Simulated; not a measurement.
## NaInO$_{2}$: a faulty run and its cure

The input below was meant for crystalline NaInO$_{2}$, with PBE, plane waves and PAW.

```yaml
crystal:
  lattice:
    - [1.6228770502, 0.9369685018, 5.4261265809]
    - [-1.6228770502, 0.9369685018, 5.4261265809]
    - [0.0, -1.8739370036, 5.4261265809]
  atoms:
    - { symbol: Na, position: [0.5, 0.5, 0.5] }
    - { symbol: In, position: [0.0, 0.0, 0.0] }
    - { symbol: O, position: [0.73844513, 0.73844513, 0.73844513] }
    - { symbol: O, position: [0.26155487, 0.26155487, 0.26155487] }
basis:
  ecutwfc: 420
kpoints:
  mp_grid: { grid: [12, 12, 12] }
hamiltonian:
  xc: pbe
scf:
  occupations: { method: gaussian, width: 0.02 }
  max_iter: 2
  convergence: { accept_max_iter: true }
  initial_density: { chi_scale: 0, normalization: atom }
output:
  forces: true
  stress: true
  eigenvalues: true
```

Output, shortened (HF is the Harris–Foulkes energy, dr2 the density residual in eV):

```text
Warning: output.stress: scf.convergence.accept_max_iter lets an SCF close with its threshold on dr2 unmet. What such a close leaves in the stress no threshold then bounds, and a free energy that looks settled does not show it. To mend it, remove scf.convergence.accept_max_iter
basis.fft_grid_basis auto: the FFT boxes are laid along the combinations [[1, 0, -1], [0, 1, -1], [0, 0, 1]] of the cell's own vectors, 3.246, 3.246 and 5.741 Å long. The dense box has 24×24×40 points. Along the cell's own vectors, as sized, it would have 40×40×40, 2.78 times as many. Of the 12 symmetry operations that the crystal satisfies within crystal.symmetry.tolerance (time reversal apart …
Pseudopotential: Na, paw, valence charge 9, recommended cutoff 420 eV (normal)
Pseudopotential: In, paw, valence charge 13, recommended cutoff 420 eV (normal)
Pseudopotential: O, paw, valence charge 6, recommended cutoff 420 eV (normal)
Crystal: 4 atoms, lattice volume = 49.505 Å³
Basis set: ecut = 420 eV, 985 PW (Γ), FFT grids on a1−a3, a2−a3, a3, exchange–correlation on 48×48×80 points (8 copies of the dense FFT grid, shifted against one another)
Bands: 21, of which v1, the nominal top of the filled ones, is band 17 counted from 1 (16 counted from 0)
Symmetry: 12 space group operations
Space group: R-3m (ITA 166), of the structure as read, at distance tolerance 3.7e-5 Å
k-points: 189 of 1728
Initial density: superposition of atomic densities
SCF iter   1: HF=-8224.153032 eV  Δρ=1.49e-1  dr2=1.25e1
SCF iter   2: F=-8220.410573 eV  HF=-8220.821043 eV  Δρ=4.07e-2  dr2=7.92e-1
stopped at the declared iteration budget: scf.max_iter = 2 spent with dr2 = 7.9e-1 eV against the standard gate 1.0e-7 eV (scf.convergence.accept_max_iter; the run is reported unconverged — every observable carries the unconverged density's error)
SCF 1 stopped at its iteration budget after 2 iterations (unconverged): F = -8220.410573 eV  dr2 = 7.92e-1
SCF stopped at the declared iteration budget after 2 iterations (unconverged)
Free energy (F): -8220.410573 eV
E sigma→0 (E₀):  -8220.410573 eV
Fermi energy:    7.986099 eV
--- Forces (eV/Å), atoms counted from 1 ---
  atom   1  Na     0.00000000     0.00000000    -0.00000000
  atom   2  In     0.00000000    -0.00000000     0.00000000
  atom   3  O     -0.00000000     0.00000000    -0.07416817
  atom   4  O      0.00000000    -0.00000000     0.07416817
--- Stress (GPa, compression-positive) ---
        5.862745       0.000000       0.000000
        0.000000       5.862745       0.000000
        0.000000       0.000000       5.809272
  P = ⅓ Tr σ = 5.8449 GPa (58.449 kbar)
```

Problem. What is wrong, and how is it cured?

Solution. The fault is an unconverged density accepted at the iteration limit. The numbers come from a density that isn't self-consistent. The cure is a higher limit and no acceptance.

Mended input, as a difference (which also takes the starting density of the reference run):

```diff
 scf:
-  max_iter: 2
-  convergence: { accept_max_iter: true }
-  initial_density: { chi_scale: 0, normalization: atom }
```

With the mended input the run converges and gives a pressure of 4.94 GPa, a largest force of 0.207 eV/Å, a gap on the mesh of 2.12 eV.

Run times: of two timed runs behind this (inputs of 4 atoms; 1 unconverged or failed), the shorter lasted 10 s of wall time and the longer 14 s, on 2 threads (processor not recorded). The program was a development build.
